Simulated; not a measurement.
# SiGe (P1): convergence with n extra bands

Aim: find how far n extra bands must go before the results for SiGe settle, at r2SCAN. This setting moves, with any that are tied to it; all else stays.

Program: an electronic-structure code. These are calculated values, not measurements. Logs are shortened: lines on timing, memory, paths and dates and some standing lists are left out, and cuts for length are marked.

## Step 1: The cell of the first run

The typed cell holds 4 atoms: a = 3.904 Å, b = 3.904 Å, c = 6.451 Å, α = 90.00°, β = 90.00°, γ = 120.00°.

The cell comes from a database or a generator and needn't be the stable form of this composition.

The cell isn't the ideal one: atoms moved at random, drawn with an rms of 0.05 Å.

## Step 2: With n extra bands 1

Input file input.yaml:

```yaml
crystal:
  lattice:
    - [3.9044512986, 0.0, 0.0]
    - [-1.9522256493, 3.3813540124, 0.0]
    - [0.0, 0.0, 6.450783]
  atoms:
    - { symbol: Ge, position: [0.31957, 0.658137, -0.005374] }
    - { symbol: Ge, position: [0.656959, 0.328743, 0.501293] }
    - { symbol: Si, position: [0.34568, 0.672794, 0.375558] }
    - { symbol: Si, position: [0.686218, 0.339749, 0.869655] }
hamiltonian:
  xc: r2scan
  pseudopotentials: { kind: paw, level: accurate }
kpoints:
  mp_grid: { grid: [6, 6, 3] }
scf:
  occupations: { method: cold, width: 0.1 }
  n_extra_bands: 1
output:
  forces: true
  stress: true
  eigenvalues: true
```

Potentials or basis: built-in PAW earlier set.

Run with:

```sh
dft run input.yaml --threads 2 --pin off --max-ram 5632MiB --backend cpu --events-out ev --progress --plain --runs-dir out
```

Wall time 22 s (2 threads of Arm Neoverse V1, shared host); peak memory 0.58 GiB.

What came out:

```yaml
Free_energy: -9883.5471 eV
Pressure: 0.5 GPa
Largest_force: 1.674 eV/Å
Band_gap_on_the_k_mesh: 0.44 eV, indirect (least direct gap 0.61 eV)
```

## Step 3: With n extra bands 2

input.yaml: that of step 2 with these lines changed.

```diff
@@ -17,3 +17,3 @@
   occupations: { method: cold, width: 0.1 }
-  n_extra_bands: 1
+  n_extra_bands: 2
 output:
```

Potentials or basis: built-in PAW earlier set.

Run with:

```sh
dft run input.yaml --threads 2 --pin off --max-ram 5632MiB --backend cpu --events-out ev --progress --plain --runs-dir out
```

Wall time 23 s (2 threads of Arm Neoverse V1, shared host); peak memory 0.58 GiB.

What came out:

| Quantity | Value |
| --- | --- |
| Free energy | -9883.5471 eV |
| Pressure | 0.5 GPa |
| Largest force | 1.674 eV/Å |
| Band gap on the k mesh | 0.44 eV, indirect (least direct gap 0.61 eV) |

## Step 4: With n extra bands 4

input.yaml: that of step 3 with these lines changed.

```diff
@@ -17,3 +17,3 @@
   occupations: { method: cold, width: 0.1 }
-  n_extra_bands: 2
+  n_extra_bands: 4
 output:
```

Run with:

```sh
dft run input.yaml --threads 2 --pin off --max-ram 5632MiB --backend cpu --events-out ev --progress --plain --runs-dir out
```

Wall time 24 s (2 threads of Arm Neoverse V1, shared host); peak memory 0.59 GiB.

Results:

```
Free energy            : -9883.5471 eV
Pressure               : 0.5 GPa
Largest force          : 1.674 eV/Å
Band gap on the k mesh : 0.44 eV, indirect (least direct gap 0.61 eV)
```

## Step 5: With n extra bands 8

input.yaml: that of step 4 with these lines changed.

```diff
@@ -17,3 +17,3 @@
   occupations: { method: cold, width: 0.1 }
-  n_extra_bands: 4
+  n_extra_bands: 8
 output:
```

Run with:

```sh
dft run input.yaml --threads 2 --pin off --max-ram 5632MiB --backend cpu --events-out ev --progress --plain --runs-dir out
```

It took 26 s on 2 threads of Arm Neoverse V1, shared host; peak memory 0.6 GiB.

The run converged. Its results:

* Free energy: -9883.5471 eV
* Pressure: 0.5 GPa
* Largest force: 1.674 eV/Å
* Band gap on the k mesh: 0.44 eV, indirect (least direct gap 0.61 eV)

## Step 6: With n extra bands 16

input.yaml: that of step 5 with these lines changed.

```diff
@@ -17,3 +17,3 @@
   occupations: { method: cold, width: 0.1 }
-  n_extra_bands: 8
+  n_extra_bands: 16
 output:
```

Potentials or basis: built-in PAW earlier set.

Run with:

```sh
dft run input.yaml --threads 2 --pin off --max-ram 5632MiB --backend cpu --events-out ev --progress --plain --runs-dir out
```

Wall time 32 s (2 threads of Arm Neoverse V1, shared host); peak memory 0.65 GiB.

Results (log left out):

| Item | Value |
| --- | --- |
| Free energy | -9883.5471 eV |
| Pressure | 0.5 GPa |
| Largest force | 1.674 eV/Å |
| Band gap on the k mesh | 0.44 eV, indirect (least direct gap 0.61 eV) |

## Step 7: With n extra bands 32

input.yaml: that of step 6 with these lines changed.

```diff
@@ -17,3 +17,3 @@
   occupations: { method: cold, width: 0.1 }
-  n_extra_bands: 16
+  n_extra_bands: 32
 output:
```

Potentials or basis: built-in PAW earlier set.

Run with:

```sh
dft run input.yaml --threads 2 --pin off --max-ram 5632MiB --backend cpu --events-out ev --progress --plain --runs-dir out
```

Standard output:

```text
Warning: RAYON_NUM_THREADS=2 ignored (pool sized by the plan → 2); use --threads N
scf.n_extra_bands = 32 over 18 filled bands (N_el = 36.0): the run solves 50 bands
Engine: dft, aarch64-unknown-linux-gnu
Pseudopotentials: kind: paw, level: accurate
Pseudopotential: Ge, paw, valence charge 14, recommended cutoff 560 eV (normal), Ge.paw#accurate
Pseudopotential: Si, paw, valence charge 4, recommended cutoff 420 eV (normal), Si.paw#accurate
Functional definition: r2SCAN
  parameter k0 = 0.174
  parameter k1 = 0.065
  parameter a1 = 4.9479
  exchange = r2scan_x(k0 = k0, k1 = k1, a1 = a1)
  correlation = r2scan_c
Crystal: 4 atoms, lattice volume = 85.165 Å³
Basis set: ecut = 560 eV, 2563 PW (Γ), exchange–correlation on 128×128×200 points (64 copies of the dense FFT grid, shifted against one another)
Bands: 50, of which v1, the nominal top of the filled ones, is band 18 counted from 1 (17 counted from 0)
Symmetry: 1 space group operations
Space group: P1 (ITA 1), of the structure as read, at distance tolerance 4.4e-5 Å
k-points: 56 of 108 (time reversal used)
Non-local potential: Ge, projectors of the file, l = 0: 3, l = 1: 3, l = 2: 3, l = 3: 2, l = 4: 1
Non-local potential: Si, projectors of the file, l = 0: 3, l = 1: 3, l = 2: 2, l = 3: 1, l = 4: 1
PAW form: soft (Blöchl's): semilocal exchange-correlation on the pseudo side does not see the compensation charge
PAW frozen core: Ge, regenerated for the run's functional (the file was generated under x = pbe(κ = 0.804, μ = 0.2195149727645171), c = pbe(β = 0.06672455060314922))
PAW frozen core: Si, as the file was generated: its core relaxes under this functional
PAW one-centre angular grid: Ge, 590 points (default); XC on 160 Gauss nodes
PAW one-centre angular grid: Si, 302 points (default); XC on 160 Gauss nodes
Initial density: superposition of atomic densities (chi_scale 0.1, normalization cell, long waves kept (reshape's long-wave potential 0.00 eV rms))
Initial wavefunctions: pseudopotential atomic-orbital guess
Functional: x = r2scan, c = r2scan; τ floored in thin density (d = 2e-4 eV/Å³)
SCF iter   1: F=—  HF=-9883.531424 eV  |F-HF|=—  |Δ(HF+E_count)|=         —  Δρ=3.96e-2  dr2=1.19e0  dr2_τ=1.84e-2  ethr=3.10e-3  ⟨swp⟩=5.2  Hψ=12096  notcnv=0  defer=938
preconditioner: auto → Resta (q_TF=auto, 2.364 Å⁻¹)  ε∞=1.7  [insulator: Δε(μ)=0.545 eV  Ē_g=19.685 eV  σ=0.100 eV  W_gap=1.00  n_scr=22 (ndim 8)  ℏωp=16.1 eV  f_vac=0.000  D(μ)=-0.00/eV (n_scr^D=0)  ε∞_Penn≈1.7]
SCF iter   2: F=—  HF=-9883.524348 eV  |F-HF|=—  |Δ(HF+E_count)|=   6.69e-3  S|Δr|=   8.25e-4  Δρ=2.21e-2  dr2=3.62e-1  dr2_τ=2.41e-3  ethr=3.10e-3  ⟨swp⟩=2.0  Hψ=3586  notcnv=0  defer=1451
SCF iter   3: F=—  HF=-9883.546813 eV  |F-HF|=—  |Δ(HF+E_count)|=   2.34e-2  S|Δr|=   1.92e-3  Δρ=2.00e-3  dr2=6.44e-3  dr2_τ=9.55e-5  ethr=1.01e-3  ⟨swp⟩=3.0  Hψ=2136  notcnv=0  defer=1451
SCF iter   4: F=—  HF=-9883.545495 eV  |F-HF|=—  |Δ(HF+E_count)|=   1.27e-3  S|Δr|=   1.04e-4  Δρ=7.71e-4  dr2=5.35e-4  dr2_τ=1.09e-5  ethr=1.79e-5  ⟨swp⟩=2.8  Hψ=2300  notcnv=0  defer=1451
SCF iter   5: F=—  HF=-9883.545686 eV  |F-HF|=—  |Δ(HF+E_count)|=   1.93e-4  S|Δr|=   1.84e-6  Δρ=2.52e-4  dr2=5.76e-5  dr2_τ=1.82e-6  ethr=1.49e-6  ⟨swp⟩=3.0  Hψ=2363  notcnv=0  defer=1451
SCF iter   6: F=—  HF=-9883.545718 eV  |F-HF|=—  |Δ(HF+E_count)|=   1.48e-6  S|Δr|=   6.96e-5  Δρ=7.22e-5  dr2=3.85e-6  dr2_τ=1.12e-7  ethr=1.60e-7  ⟨swp⟩=2.0  Hψ=3360  notcnv=0  defer=1451
SCF iter   7: F=—  HF=-9883.545730 eV  |F-HF|=—  |Δ(HF+E_count)|=   3.05e-6  S|Δr|=   2.03e-5  Δρ=1.28e-5  dr2=1.09e-7  dr2_τ=3.60e-9  ethr=1.07e-8  ⟨swp⟩=2.0  Hψ=1789  notcnv=0  defer=1451
SCF iter   8: F=-9883.545732 eV  HF=-9883.545732 eV  |F-HF|=9.93e-10  |Δ(HF+E_count)|=   9.29e-8  S|Δr|=   3.11e-6  Δρ=1.91e-6  dr2=3.35e-9  dr2_τ=1.44e-10  ethr=2.78e-10  ⟨swp⟩=11.0  Hψ=16594  notcnv=0
Mixer restart at iter 8: flushing history
SCF iter   9: F=—  HF=-9883.547135 eV  |F-HF|=—  |Δ(HF+E_count)|=         —  Δρ=2.85e-6  dr2=6.19e-9  dr2_τ=1.15e-10  ethr=9.31e-12  ⟨swp⟩=2.9  Hψ=2335  notcnv=0
SCF iter  10: F=-9883.547135 eV  HF=-9883.547135 eV  |F-HF|=7.02e-10  |Δ(HF+E_count)|=   1.08e-9  S|Δr|=   4.34e-9  Δρ=7.43e-7  dr2=7.97e-10  dr2_τ=1.45e-11  ethr=9.31e-12  ⟨swp⟩=3.0  Hψ=5035  notcnv=0
SCF 1 converged in 10 iterations: F = -9883.547135 eV  dr2 = 7.97e-10
SCF converged after 10 iterations
Stability not checked: this state was not tested for a lower state beside it, because cold or Methfessel-Paxton smearing, or corrected tetrahedra, fill the levels in a way that the test cannot read (fill_not_monotonic; see scf.lower_state_search)
Free energy (F): -9883.547135 eV
F+E_penalty+E_count: -9883.547136 eV  (lagrangian_ev)
Harris-Foulkes:  -9883.547135 eV  (|F-HF|=7.02e-10)
Internal energy: -9883.547135 eV  (E = F + TS)
E sigma→0 (E₀):  -9883.547135 eV
Fermi energy:    7.998700 eV
Smearing:        width narrowed from 0.1000 eV (input) to 0.0627 eV after iteration 8, whose occupations did not sum to the number of electrons (Fermi level in a gap)
Step filling:    the computed levels leave a gap of 0.4355 eV = 6.9 smearing widths at the electron count; against every level under it full and every level over it empty, smearing changes F+E_penalty+E_count by +4.41e-8 meV and its σ→0 estimate by -1.47e-6 meV
--- Per-component energies (eV) ---
  E_band       = -322.717282
  E_kinetic    = 474.322247
  E_local      = -6020.117087  (includes V_loc(G=0)·N_el)
  E_nonlocal   = 1431.283846
  E_hartree    = 2280.628943
  E_xc         = -876.338852
  E_vxc        = -271.313610  (∫ρ·V_xc dr)
  E_paw        = -4416.470867  (= ΣΔE_a, less E_core_relax)
  E_vpaw       = -512.213485  (= ΣTr[D̂ρ^β], less what the cores' own moments, if any, meet on the grid)
  E_core_relax = -0.080997  (the energy of the cores' relaxation)
  E_aug_tail   = -0.000109  (compensation charges beyond the density's cutoff)
  E_vtau       = 14.064218  (kinetic-family band-sum trace: ∫τ·v_τ [+ j·A + Jᵃ·Aᵃ] dr)
  E_ewald      = -2754.616853
  E_core_change = -2.157405  (= ΣΔE_core)
  E_smearing   = 0.000000  (= −TS)
  E_closure    = 0.000000  (closes the sum)
  E_count      = -0.000001  (occupations off the electron count; not in F)
  Σ components = -9883.547135   (vs F -9883.547135, Δ=0.00e0)
--- Forces (eV/Å), atoms counted from 1 ---
  atom   1  Ge     1.41406293     0.74838298     0.49169106
  atom   2  Ge     0.78872288     0.42755081    -0.25456173
  atom   3  Si    -0.78819677    -0.43966905    -0.40157356
  atom   4  Si    -1.41459075    -0.73626481     0.16443902
  max |Σ_I F_I| component: 5.21e-6 eV/Å
--- Stress (GPa, compression-positive) ---
        0.961759       0.671667       1.987939
        0.671667       0.332529       1.057096
        1.987939       1.057096       0.188235
  P = ⅓ Tr σ = 0.4942 GPa (4.942 kbar)
--- Band table (eV; the first three rows and the last of 56) ---
  k-point 0: bands = ["-17.5813", "-17.5795", "-17.5742", "-17.5702", "-17.5675", "-17.5637", "-17.5428", "-17.5425", "-17.5383", "-17.5380", "-5.6194", "-3.3755", "-0.1489", "5.8019", "5.9161", "7.1328", "7.7049", "7.7399", "8.3470", "9.4868", "9.6887", "9.8399", "10.5010", "12.1052", "12.2964", "14.5174", "14.5758", "14.7995", "16.8325", "17.0499", "17.1081", "17.8561", "17.9792", "20.2453", "21.4143", "21.5400", "23.9101", "24.0007", "24.0435", "25.3117", "25.4705", "26.8335", "26.9666", "28.7833", "29.4940", "30.2332", "31.0293", "33.2332", "33.4106", "33.4736"]
  k-point 1: bands = ["-17.5813", "-17.5794", "-17.5741", "-17.5697", "-17.5681", "-17.5640", "-17.5418", "-17.5416", "-17.5392", "-17.5389", "-5.2630", "-4.2516", "1.4461", "4.5100", "6.0596", "6.1589", "7.0660", "7.1852", "8.7008", "9.6849", "10.2081", "10.3634", "11.4973", "11.6675", "12.4032", "15.3558", "15.5513", "15.6209", "15.8957", "16.6960", "17.8144", "17.8346", "18.6945", "19.2771", "19.3053", "21.3108", "21.8869", "22.0249", "24.2567", "25.6830", "26.7512", "27.6228", "27.7517", "30.5760", "30.6582", "30.8598", "33.3800", "33.5092", "33.5917", "33.7507"]
  k-point 2: bands = ["-17.5812", "-17.5778", "-17.5747", "-17.5685", "-17.5660", "-17.5631", "-17.5433", "-17.5420", "-17.5391", "-17.5372", "-5.2942", "-3.0481", "-0.0457", "3.9233", "5.0698", "5.5976", "6.6362", "7.1273", "8.9856", "10.0357", "10.5075", "10.9206", "11.2270", "13.0970", "13.1568", "13.4661", "14.3240", "15.4505", "16.4931", "17.5709", "18.3037", "18.7487", "20.1145", "20.7846", "21.0332", "21.2690", "22.7954", "23.3785", "25.2405", "25.4364", "26.4168", "27.2938", "28.2468", "29.0266", "29.1579", "29.3334", "30.7318", "30.8745", "31.5049", "32.6290"]
  k-point 55: bands = ["-17.5823", "-17.5793", "-17.5705", "-17.5649", "-17.5627", "-17.5600", "-17.5439", "-17.5414", "-17.5379", "-17.5350", "-3.1746", "-2.3377", "-0.6678", "0.2869", "3.8492", "4.6016", "5.1455", "5.5308", "8.3392", "8.5260", "10.0043", "10.6162", "12.5070", "14.2190", "15.3265", "17.4125", "18.5150", "18.7912", "18.9792", "19.0766", "19.2985", "19.5604", "20.4702", "20.7045", "20.8833", "21.0123", "24.3107", "24.4225", "24.8009", "26.1548", "26.6917", "27.7657", "28.2793", "28.5850", "28.6426", "28.7078", "28.8434", "29.0002", "30.0460", "30.9657"]
```

Run time: 38 s. Hardware: 2 threads of Arm Neoverse V1, shared host; peak memory 0.73 GiB.

What came out:

```
Free energy            : -9883.5471 eV
Pressure               : 0.5 GPa
Largest force          : 1.674 eV/Å
Band gap on the k mesh : 0.44 eV, indirect (least direct gap 0.61 eV)
```

## Step 8: The series at a glance

| n extra bands | energy less the tightest run, at zero smearing (meV/atom) | SCF cycles | CPU time (s) | peak memory (GiB) |
| --- | --- | --- | --- | --- |
| 1 | 0.00 | 10 | 44 | 0.58 |
| 2 | 0.00 | 10 | 45 | 0.58 |
| 4 | 0.00 | 10 | 46 | 0.59 |
| 8 | 0.00 | 10 | 52 | 0.6 |
| 16 | 0.00 | 10 | 63 | 0.65 |
| 32 | 0.00 | 10 | 76 | 0.73 |

Against the tightest run, the energy stays within 1 meV/atom from 1 on. The tightest run that finished is the yardstick and may itself not be fully converged.

Caveats: odd divisions of the mesh miss points on the zone boundary, where band edges often lie, so the gap on the mesh can be too wide; the PAW data sets come from PBE, with cores solved anew for the run's functional, which leaves a small shift of forces and pressure.
